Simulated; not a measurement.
Runs of the program on SnIr. It takes space group P6_3/mmc (No. 194, hexagonal). Conventional cell: a = 3.980 Å, b = 3.980 Å, c = 5.556 Å, α = 90.00°, β = 90.00°, γ = 120.00°. Ir (site symmetry -3m) has 6 Sn at 2.69 Å and 2 Ir at 2.78 Å as nearest neighbours. Around Sn (site symmetry -6m2) lie 6 Ir at 2.69 Å.

```tsv
task	level	cutoff (eV)	points for each segment of the path	gap on the mesh (eV)	pressure (GPa)
band structure	HSE06	420	4	none	1.4
single point	PBE0	420	-	none	1.4
single point	r2SCANh	500	-	none	1.4
single point	HF	420	-	none	5.2
single point	B3LYP	420	-	none	(a)
```

Alike in all rows: potentials or basis built-in PAW; no spin polarisation; cell as given; k mesh 4 × 4 × 3; smearing fermi-dirac 0.05 eV; the mesh is coarse, so values aren't converged.

Problem. Estimate the missing entries.

Solution. (a) 9.6.

Caveats: all runs use coarse meshes; the PAW data sets come from PBE, with cores solved anew for the run's functional, which leaves a small shift of forces and pressure; the thresholds are loose for stress; spin-orbit coupling is left out, which moves the levels of the heavy elements (some runs).

A k mesh can miss the band edges, and the runs leave out spin-orbit coupling on Ir, Sn.

A gap of «none» marks a metal or a gap under the smearing width.

Wall-clock times with 4 atoms in the input: r2SCANh single point, 26 s; HF single point, 31 s; PBE0 single point, 38 s; B3LYP single point, 49 s; HSE06 band structure, 76 s. They ran on one NVIDIA H100 GPU, with 2 threads of AMD EPYC 7R13 (Zen 3). Each time covers all that its run computed. The hosts were shared with other jobs. The program was a development build.
